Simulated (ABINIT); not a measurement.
Here is an ABINIT 10.8.3 (patched build) calculation.

File run.abi:

```
# Pseudopotentials
pp_dirpath "./"
pseudos "Ti.upf, Si.upf"

# Structure
acell 3*1.0
rprim
     3.4320790136    -4.0017293949     0.0000000000
     3.4320790136     4.0017293949     0.0000000000
     0.0000000000     0.0000000000     7.1883934562
ntypat 2
znucl 22 14
natom 2
typat 1 2
xred
     0.5000000000     0.5000000000     0.0000000000
     0.0000000000     0.0000000000     0.5000000000
chkprim 0
chksymtnons 0
tolsym 1.0e-6

# Plane-wave basis
ecut 35.0

# k points
kptopt 1
ngkpt 8 8 5
nshiftk 1
shiftk 0.0 0.0 0.0

# Exchange and correlation
ixc 11

# Bands and occupations
nband 12
occopt 3
tsmear 0.00183747

# SCF cycle
nstep 100
tolvrs 1.0e-10

# Output
iomode 3
prtwf 0
prtden 0
prteig 0
prtebands 0
```

Potentials or basis: PseudoDojo NC SR PBE v0.4.1 standard.

The run is started by

```bash
$ mpirun --bind-to none -np 4 abinit run.abi > log 2>&1
```

(1) What does it give for the band gap on the k mesh?

## Answers

(1) none (metal or under the smearing width).

Timing: the PBE single point behind this (2 atoms in its input) took 13 s of wall time on 4 MPI ranks of Arm Neoverse V2. The host was shared, so the time is rough.
